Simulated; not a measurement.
# ZnO: what 8 defects on O sites do to their neighbours

Host: ZnO (wurtzite type, P6_3mc), a cell from the COD. Each run holds one defect in a supercell and relaxes the ions at the host's lattice; DFT with the program (plane waves and PAW, scalar-relativistic, PBE). Charged cells have a uniform background.

Q: Which defects push their neighbours away, and which pull them in?

A: 

```
  defect  cell charge  atoms in the cell  neighbours in the host (Å)  after relaxing (Å)  change (%)  gap on the mesh (eV)
 F for O            0                 48                4 Zn at 1.98           2.14–2.19        +9.1                  none
 F for O           +1                 48                4 Zn at 1.98           2.14–2.20        +9.4                   0.7
 P for O           -1                 32                4 Zn at 1.98           2.16–2.20        +9.8                  none
As for O           -1                 48                4 Zn at 1.98           2.26–2.29       +15.0                  none
Se for O            0                 32                4 Zn at 1.98           2.27–2.32       +15.5                   0.3
Br for O            0                 32                4 Zn at 1.98           2.38–2.49       +21.9                  none
Br for O           +1                 48                4 Zn at 1.98           2.39–2.48       +22.7                   0.8
Te for O            0                 48                4 Zn at 1.98           2.43–2.49       +24.2                  none
```

The neighbours move outwards in every case. The widest shell is that of Te for O (+24.2 %), the tightest that of F for O (0) (+9.1 %). Over the substituted atoms the rank correlation of the mean distance with the covalent radius of the new atom is 0.97; the charge of the cells differs too.

The perfect cells hold 32 to 48 atoms, so the defects feel their images, and rows with different cells compare less closely. No gap above 0.1 eV remains in the cells of F for O (0), P for O (-1), As for O (-1), Br for O (0) and Te for O, so the state there may be spread over the cell or only partly filled; the count of electrons, a small gap of the host in PBE or the small cell can cause that. The calculated pressure of the neutral cells reaches 12 GPa. The atoms started on their sites, so minima off the site may be missed. Runs in which the defect rebuilt its surroundings (a neighbour moved by more than 0.75 Å, or the shell split) are left out, so the table shows the tamer cases.

Run times: 8 timed runs behind this (inputs of 32 to 48 atoms) took 3.3 to 11 min of wall time each (median 5.4 min), on 1 to 4 threads of Arm Neoverse V1 or Arm Neoverse V2. Launch command of the longest: `dft run input.yaml --threads 4 --pin off --max-ram 10240MiB --backend cpu --events-out ev --progress --plain --runs-dir out`. The machines were shared, so the times are rough. The program was a development build.
